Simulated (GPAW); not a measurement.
Runs of GPAW 26.7.0 on Sr3SnO. The structure is cubic, space group Pm-3m (No. 221). Conventional cell: a = 5.120 Å, b = 5.120 Å, c = 5.120 Å, α = 90.00°, β = 90.00°, γ = 90.00°. Around Sn (site symmetry m-3m) lie 12 Sr at 3.62 Å. Around Sr (site symmetry 4/mmm) lie 2 O at 2.56 Å. O (site symmetry m-3m) has 6 Sr at 2.56 Å as nearest neighbours. 

```csv
task,level,potentials or basis,cell,cutoff (eV),smearing,maxiter,optimizer,fmax,max steps,convergence,grid spacing,other keys,gap on the mesh (eV),pressure (GPa),relaxed volume (Å³/atom)
single point,PBE,"GPAW PAW data sets (gpaw-data 1.2.1), pw",as given,800,gaussian 0.015 eV,150,-,-,-,-,-,-,none,1.7,-
relaxation of cell and atoms,revPBE+D4,"the program's PAW data sets (release 1.2.1) made for this functional, pw",relaxed,800,fermi-dirac 0.05 eV,150,LBFGS,0.05 eV/Å,60,density=1e-05 forces=0.0001,-,-,none,0.0,27.60
relaxation of cell and atoms,revPBE+D3(BJ),"the program's PAW data sets (release 1.2.1) made for this functional, pw",relaxed,800,fermi-dirac 0.05 eV,150,LBFGS,0.02 eV/Å,60,density=1e-05 forces=0.0001,-,-,none,-0.1,-
relaxation of cell and atoms,BLYP+D4,"PAW data sets generated in the run's folder for this functional, pw",relaxed,800,fermi-dirac 0.05 eV,150,BFGS,0.02 eV/Å,40,density=1e-05 forces=0.0001,-,-,none,0.0,(b)
phonons,LDA,"the program's PAW data sets (release 1.2.1) made for this functional, fd",atoms relaxed,-,fermi-dirac 0.05 eV,60,-,-,-,density=1e-06 eigenstates=1e-09,0.2 Å,"several, not listed",none,-,-
relaxation of cell and atoms,BLYP+D3(BJ),"PAW data sets generated in the run's folder for this functional, pw",relaxed,800,fermi-dirac 0.05 eV,150,BFGS,0.01 eV/Å,60,density=1e-05 forces=0.0001,-,-,none,0.0,26.37
relaxation of cell and atoms,RPBE+D3(BJ),"the program's PAW data sets (release 1.2.1) made for this functional, pw",relaxed,800,fermi-dirac 0.05 eV,150,BFGS,0.02 eV/Å,60,density=1e-05 forces=0.0001,-,-,none,0.0,21.10
relaxation of cell and atoms,RPBE+D4,"the program's PAW data sets (release 1.2.1) made for this functional, pw",relaxed,800,fermi-dirac 0.05 eV,150,LBFGS,0.02 eV/Å,100,density=1e-05 forces=0.0001,-,-,none,0.1,(a)
```

Alike in all rows: no spin polarisation; k mesh 5 × 5 × 5.

Task: Fill in the values left out.

Result: (a) 27.77; (b) 27.52.

Caveats: the real-space grid changes only in steps as the cell moves (some runs); pairwise dispersion overbinds metals, which lowers pressure and volume (some runs); the relaxation stopped at its first step, so nothing moved (some runs); the real-space grid adds noise to forces (some runs); the volume moved by over 15 % at a fixed basis, so the end points are rough (some runs); the volume moved by -21 % from the deposited cell, more than functionals usually miss (some runs).

A k mesh can miss the band edges, and the runs leave out spin-orbit coupling on Sn, Sr.

A gap of «none» marks a metal or a gap under the smearing width.

Timing: 8 timed runs behind this took 51 s to 14 min of wall time each (median 2.3 min), on one thread of various Arm Neoverse and Intel Xeon processors. Of these: PBE single point (5 atoms), 51 s; revPBE+D3(BJ) cell relaxation (5 atoms), 60 s; revPBE+D4 cell relaxation (5 atoms), 2.2 min; BLYP+D3(BJ) cell relaxation (5 atoms), 2.3 min; RPBE+D3(BJ) cell relaxation (5 atoms), 4 min; LDA phonon run, 14 min. Each time covers all that its run computed. The hosts were shared with other jobs.
